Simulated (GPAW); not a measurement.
# NbRh (P4/mmm) in GPAW: equation of state

Aim: energy against volume of NbRh in PBE, for its equilibrium volume and stiffness.

Everything below comes from runs of GPAW 26.7.0. Logs are shortened: lines on timing, memory, paths and dates and some standing lists are left out, and cuts for length are marked. The log counts tension as positive stress, the text compression.

## Step 1: The crystal as given

Symmetry: P4/mmm, No. 123, tetragonal system. The conventional cell has a = 2.842 Å, b = 2.842 Å, c = 3.809 Å, α = 90.00°, β = 90.00°, γ = 90.00°. Rh (site symmetry 4/mmm) has 8 Nb at 2.77 Å and 4 Rh at 2.84 Å as nearest neighbours. Around Nb (site symmetry 4/mmm) lie 8 Rh at 2.77 Å and 4 Nb at 2.84 Å.

## Step 2: Equation of state, PBE

The input, run.py:

```python
from ase.eos import EquationOfState
from ase.io import Trajectory, read
from ase.units import GPa
from gpaw import GPAW, PW

atoms = read('POSCAR')

traj = Trajectory('eos.traj', 'w')
volumes, energies = [], []
for x in [0.94, 0.96, 0.98, 1.0, 1.02, 1.04, 1.06]:
    a = atoms.copy()
    a.set_cell(atoms.cell * x**(1 / 3), scale_atoms=True)
    calc = GPAW(mode=PW(600),
                xc='PBE',
                kpts={'size': (9, 9, 7), 'gamma': True},
                occupations={'name': 'fermi-dirac', 'width': 0.05},
                nbands=27,
                convergence={'density': 1e-05, 'energy': 1e-05},
                maxiter=150,
                txt=f'eos-{x:.2f}.txt')
    a.calc = calc
    energies.append(a.get_potential_energy(force_consistent=True))
    volumes.append(a.get_volume())
    p = -a.get_stress()[:3].mean() / GPa
    calc.write(f'eos-{x:.2f}.gpw')
    traj.write(a)
    print(f'{x:.2f} {volumes[-1]:10.4f} A^3 {energies[-1]:14.6f} eV {p:9.3f} GPa', flush=True)

v0, e0, B = EquationOfState(volumes, energies, eos='birchmurnaghan').fit()
print(f'V0 = {v0:.4f} A^3, E0 = {e0:.6f} eV, B0 = {B / GPa:.2f} GPa')
```

The input, POSCAR:

```
NbRh
1.0
    2.8420000000      0.0000000000      0.0000000000
    0.0000000000      2.8420000000      0.0000000000
    0.0000000000      0.0000000000      3.8090000000
Rh Nb
1 1
Direct
    0.5000000000      0.5000000000      0.5000000000
    0.0000000000      0.0000000000      0.0000000000
```

Potentials or basis: GPAW PAW data sets (gpaw-data 1.2.1), pw.

Launch:

```bash
$ OMP_NUM_THREADS=1 python run.py
```

The program printed:

```text
__  _  _
 | _ |_)|_||  |
 |__||  | ||/\| - 26.7.0

Input parameters:
  mode=PW(ecut=600.0),
  convergence={'density': 1e-05, 'energy': 1e-05},
  kpts=MonkhorstPack(size=(9, 9, 7), gamma=True),
  maxiter=150,
  nbands=27,
  occupations=Occupations(name='fermi-dirac', width=0.05),
  xc=XC(name='PBE')

Diagonalizing LCAO Hamiltonian
Converting LCAO to pw mode
   .------.
  /|      |
 * |      |
 | |      |
 | | Rh   |
 | .------.
 |/      /
 Nb-----*

Atoms  # Å, Bohr magnetons
|   | symbol |        x |        y |        z |    initial magnetic moments |
|---|--------|----------|----------|----------|-----------------------------|
| 0 |     Rh | 1.401795 | 1.401795 | 1.878760 | ( 0.0000,  0.0000,  0.0000) |
| 1 |     Nb | 0.000000 | 0.000000 | 0.000000 | ( 0.0000,  0.0000,  0.0000) |

Unit cell  # Å
| periodic |        x |        y |        z |  lengths |    angles |
|----------|----------|----------|----------|----------|-----------|
|      yes | 2.803590 | 0.000000 | 0.000000 | 2.803590 | 90.000000 |
|      yes | 0.000000 | 2.803590 | 0.000000 | 2.803590 | 90.000000 |
|      yes | 0.000000 | 0.000000 | 3.757521 | 3.757521 | 90.000000 |

Number of symmetries: 16
Symmetry operations  # r_c * U_cc + t_c -> r_c
|    | kind |            matrix            |
|----|------|------------------------------|
|  0 |  E   |  1, 0, 0,  0, 1, 0,  0, 0, 1 |
|  1 |  σ   |  1, 0, 0,  0, 1, 0,  0, 0,-1 |
|  2 |  σ   |  1, 0, 0,  0,-1, 0,  0, 0, 1 |
|  3 |  C2  |  1, 0, 0,  0,-1, 0,  0, 0,-1 |
|  4 |  σ   |  0, 1, 0,  1, 0, 0,  0, 0, 1 |
|  5 |  C2  |  0, 1, 0,  1, 0, 0,  0, 0,-1 |
|  6 |  C4  |  0, 1, 0, -1, 0, 0,  0, 0, 1 |
|  7 |  S4  |  0, 1, 0, -1, 0, 0,  0, 0,-1 |
|  8 |  C4  |  0,-1, 0,  1, 0, 0,  0, 0, 1 |
|  9 |  S4  |  0,-1, 0,  1, 0, 0,  0, 0,-1 |
| 10 |  σ   |  0,-1, 0, -1, 0, 0,  0, 0, 1 |
| 11 |  C2  |  0,-1, 0, -1, 0, 0,  0, 0,-1 |
| 12 |  σ   | -1, 0, 0,  0, 1, 0,  0, 0, 1 |
| 13 |  C2  | -1, 0, 0,  0, 1, 0,  0, 0,-1 |
| 14 |  C2  | -1, 0, 0,  0,-1, 0,  0, 0, 1 |
| 15 |  i   | -1, 0, 0,  0,-1, 0,  0, 0,-1 |

BZ-sampling:
  Number of BZ points: 567
  Number of IBZ points: 60

  Monkhorst-Pack size: [9, 9, 7]
  Monkhorst-Pack shift: [0, 0, 0]

K-points  # in reciprocal-cell coordinates
|     |                                coordinates |     weight |
|-----|--------------------------------------------|------------|
|   0 | (  0.00000000,   0.00000000,   0.00000000) | 0.00176367 |
|   1 | (  0.00000000,   0.00000000,   0.14285714) | 0.00352734 |
|   2 | (  0.00000000,   0.00000000,   0.28571429) | 0.00352734 |
|   3 | (  0.00000000,   0.00000000,   0.42857143) | 0.00352734 |
|   4 | (  0.11111111,   0.00000000,   0.00000000) | 0.00705467 |
|   5 | (  0.11111111,   0.00000000,   0.14285714) | 0.01410935 |
|   6 | (  0.11111111,   0.00000000,   0.28571429) | 0.01410935 |
|   7 | (  0.11111111,   0.00000000,   0.42857143) | 0.01410935 |
|   8 | (  0.11111111,   0.11111111,   0.00000000) | 0.00705467 |
|   9 | (  0.11111111,   0.11111111,   0.14285714) | 0.01410935 |
| ... |                                            |            |
|  59 | (  0.44444444,   0.44444444,   0.42857143) | 0.01410935 |

Plane wave coefficients: 1015
Cutoff: 600.0 eV

Spin-components: 1 (collinear spins)
Bands:           27
Projectors:      12
Spin-degeneracy: 2
Datatype:        complex128

Density:
  Valence electrons: 28.0
  Components: 1
  Grid points: [16 16 24]
  Charge: 0.0  # |e|

Potential:
  Grid points: [16 16 24]

species:
  Rh:
    name:    Rhodium
    Z:       45.0
    valence: 15
    core:    30
    charge:  0.0  # [|e|]
    compensation charges:
      type: gauss
      rc: 0.38  # [Å]
      lmax: 2
    cutoffs:
      filter: 2.48  # [Å]
      core: 2.35  # [Å]
    projectors
    | kind |    occ | energy [eV] | rcut [Å] |
    |------|--------|-------------|----------|
    |   5s |  1.000 |      -4.297 |    1.270 |
    |   4p |  6.000 |     -50.429 |    1.381 |
    |   5p |  0.000 |      -0.852 |    1.381 |
    |   4d |  8.000 |      -5.942 |    1.244 |
    |    s |        |      22.915 |    1.270 |
    |    d |        |      21.270 |    1.244 |

    Using partial waves for Rh as LCAO basis

  Nb:
    name:    Niobium
    Z:       41.0
    valence: 13
    core:    28
    charge:  0.0  # [|e|]
    compensation charges:
      type: gauss
      rc: 0.40  # [Å]
      lmax: 2
    cutoffs:
      filter: 2.35  # [Å]
      core: 1.51  # [Å]
    projectors
    | kind |    occ | energy [eV] | rcut [Å] |
    |------|--------|-------------|----------|
    |   4s |  2.000 |     -58.361 |    1.323 |
    |   5s |  1.000 |      -3.980 |    1.323 |
    |   4p |  6.000 |     -34.526 |    1.323 |
    |   5p |  0.000 |      -1.111 |    1.323 |
    |   4d |  4.000 |      -3.041 |    1.244 |
    |    d |        |      24.171 |    1.244 |

    Using partial waves for Nb as LCAO basis

Reference energy: -234040.794789  # eV

eigensolver:
  PPCG
  Converge bands: occupied
  niter=2

density mixing:
  MSR1-Mixer
  Pratt-step length: 0.05
  Maximum mixing coefficient: 0.75
  Old densities: 10
  SVD Regularization: 0.005
  Good broyden scale: 1.0
  Trust region scale: 1.0
  Backstep threshold: 4.0
  History deletion threshold: 6.0
  Fourier metric: weight=20.0, sigma=0.015

occupation numbers:
  Fermi-Dirac:
    width: 0.0500  # eV

poisson solver:
  ecut: 4800.0  # eV

xc functional:
  name: PBE with 2 nearest neighbor stencil

convergence criteria:
- Maximum integral of absolute [dens]ity change: 1e-05 electrons / valence electron
- Maximum [total energy] change in last 3 cyles: 1e-05 eV / valence electron
- Maximum integral of absolute [eigenst]ate change: 4e-08 eV^2 / valence electron
maximum number of iterations: 150

SCF iterations
|iter     | |      energy | eigst |  dens |
|---------|-|-------------|-------|-------|
|iter:   1| |  -19.647233 | +0.21 |       |
|iter:   2| |  -19.418759 | -2.46 | -1.06 |
|iter:   3| |  -18.474001 | -1.59 | -1.10 |
|iter:   4| |  -18.698166 | -2.19 | -1.63 |
|iter:   5| |  -18.405547 | -2.65 | -1.44 |
|iter:   6| |  -18.405246 | -3.62 | -2.21 |
|iter:   7| |  -18.405378 | -4.34 | -2.66 |
|iter:   8| |  -18.405402c| -5.98 | -3.59 |
|iter:   9| |  -18.405406c| -6.67 | -3.98 |
|iter:  10| |  -18.405407c| -7.92c| -4.48 |
|iter:  11| |  -18.405407c| -8.13c| -5.22c|

Converged in 11 steps
Energy contributions relative to reference atoms: (reference = -234040.794789)

Energy contributions:
  Kinetic:           5.741157
  Coulomb:         -11.210151
  Zero:             -0.105245
  External:          0.000000
  Xc:              -12.825287
  Entropy:          -0.011761
  Spinorbit:         0.000000
  ----------------------------
  Free energy:     -18.411288
  Extrapolated:    -18.405407

dipole moment: (-10.257518, -10.257518, -13.747672)  # |e|*Ang

Fermi level: 12.858
Eigenvalues  # (at kpt = [0.000, 0.000, 0.000])
| band index |      eig [eV] | occ [0-2] |
|------------|---------------|-----------|
|          0 |       -41.947 |     2.000 |
|        ... |               |           |
|          6 |       -17.486 |     2.000 |
|          7 |         5.645 |     2.000 |
|          8 |         7.072 |     2.000 |
|          9 |         7.575 |     2.000 |
|         10 |        10.483 |     2.000 |
|         11 |        10.483 |     2.000 |
|         12 |        11.857 |     2.000 |
|         13 |        12.140 |     2.000 |
|         14 |        14.124 |     0.000 |
|         15 |        17.250 |     0.000 |
|         16 |        17.250 |     0.000 |
|         17 |        17.483 |     0.000 |
|         18 |        17.588 |     0.000 |
|         19 |        25.395 |     0.000 |
|         20 |        25.395 |     0.000 |
|         21 |        26.998 |     0.000 |
|        ... |               |           |
|         26 |        35.094 |     0.000 |

No gap
No difference between direct/indirect transitions

Stress tensor  # eV/Ang^3
|         x |         y |         z |
|-----------|-----------|-----------|
| -0.105508 |  0.000000 |  0.000000 |
|  0.000000 | -0.105508 |  0.000000 |
|  0.000000 |  0.000000 | -0.136697 |

# Writing to eos-0.96.gpw (mode='')
```

Wall time 3.1 min (1 thread of Arm Neoverse V2, shared host); peak memory 0.3 GiB.

Results:

```
Equilibrium volume                        : 15.87 Å³/atom
Bulk modulus at fixed shape and positions : 220 GPa
Pressure derivative of the bulk modulus   : 4.4
```

Energy against volume, from the lowest point:
```tsv
volume (Å³/atom)	energy (meV/atom)
14.460	101.30
14.767	59.33
15.075	29.38
15.383	10.18
15.690	0.73
15.998	0.00
16.306	7.11
```

Caveat: the cell was scaled at fixed shape and fractional positions, which overstates the stiffness of a crystal with free parameters, most of all of layers and chains.
